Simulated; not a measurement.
# Li2S: equation of state with LDA

The system is Li2S.

```
S Li
1.0
     0.00000    2.84450    2.84450
     2.84450    0.00000    2.84450
     2.84450    2.84450    0.00000
S Li
1 2
Direct
  0.00000 0.00000 0.00000
  0.75000 0.75000 0.75000
  0.25000 0.25000 0.25000
```

```json
{
  "Program": "unnamed code",
  "Task": "equation of state",
  "Functional": "LDA",
  "Potentials or basis": "all-electron LAPW, scalar-relativistic",
  "Basis error allowed": "0.002 eV/atom",
  "k mesh": "8 × 8 × 8",
  "Occupations": "fermi-dirac, width 0.05 eV",
  "Spin": "no spin polarisation"
}
```

* Equilibrium volume: 14.39 Å³/atom (rough: see the caveat)
* Bulk modulus: 46 GPa (rough)

Energy against volume, from the lowest point:
```csv
volume (Å³/atom),energy (meV/atom)
14.423,0.00
14.730,1.12
15.037,3.89
15.344,8.21
15.650,13.89
15.957,20.80
16.264,28.81
```

All runs of the series together: 11 s on 2 threads of AMD EPYC 7R13 Processor (Zen 3), with other jobs on the host.

Caveat: the minimum lies near or beyond the end of the volumes run.
